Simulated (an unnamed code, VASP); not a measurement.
Two plane-wave programs on GaSb

INCAR

```
ALGO = Fast
EDIFF = 1E-6
ENCUT = 520
GGA = PE
ISIF = 2
ISMEAR = -1
LASPH = True
LCHARG = False
LREAL = False
LWAVE = False
NBANDS = 16
NELM = 100
PREC = Accurate
SIGMA = 0.02
```

Contents of KPOINTS:

```
k-points
0
Gamma
  11 11 11
```

File POSCAR:

```
GaSb
1.0
    0.0000000000      3.0590000000      3.0590000000
    3.0590000000      0.0000000000      3.0590000000
    3.0590000000      3.0590000000      0.0000000000
Sb Ga
1 1
Direct
    0.7663452109      0.7663452109      0.7336547891
    0.0000000000      0.0000000000      0.0000000000
```

Input for the unnamed code:

```yaml
crystal:
  lattice:
    - [0.0, 3.059, 3.059]
    - [3.059, 0.0, 3.059]
    - [3.059, 3.059, 0.0]
  atoms:
    - { symbol: Sb, position: [0.7663452109, 0.7663452109, 0.7336547891] }
    - { symbol: Ga, position: [0.0, 0.0, 0.0] }
hamiltonian:
  xc: pbe
kpoints:
  mp_grid: { grid: [11, 11, 11] }
scf:
  occupations: { method: fermi_dirac, width: 0.02 }
  convergence: { dr2_threshold: 1.0e-09 }
basis:
  ecutwfc: 600
output:
  forces: true
  stress: true
```

Alike in both runs: task single point; functional PBE; k mesh 11 × 11 × 11; occupations fermi-dirac, width 0.02 eV; no spin polarisation.

|  | VASP | unnamed code |
| --- | --- | --- |
| version | VASP 6.6.1 | unnamed code |
| potentials or method | VASP PAW PBE potentials, release 64 (Sb, Ga_d) | scalar-relativistic, plane waves, PAW |
| plane-wave cutoff (eV) | 520 | 600 |
| valence electrons in the cell | 18 | 28 |

VASP gave:

| Item | Value |
| --- | --- |
| pressure (GPa) | 2.6 |
| largest component of the traceless stress (GPa) | 2.15 |
| rms of the force components (eV/Å) | 0.469 |

Question: Which values does the unnamed code return?

Answer: Pressure (GPa): 2.5; largest component of the traceless stress (GPa): 2.13; rms of the force components (eV/Å): 0.464.

Atom by atom the forces differ by 0.005 eV/Å (rms over components). The two sets of potentials don't hold the same shells in valence. The unnamed code warned: «stress_scf_threshold_loose».

Caveats: spin-orbit coupling is left out, which moves the levels of the heavy elements; an odd mesh through Γ misses points on the zone boundary, where band edges often lie. PBE gaps usually lie below the measured ones, often by a third to a half.

How long it took:

- unnamed code: 18 s of wall time on 2 threads of an Intel Xeon at 2.7 GHz, started by `dft run input.yaml --threads 2 --pin off --max-ram 4096MiB --backend cpu --events-out ev --progress --plain --runs-dir out`.

Each run was timed once on a shared host, so it is rough. A time includes anything else that the run computed. The unnamed code was a development build. These times show the scale of the cost.
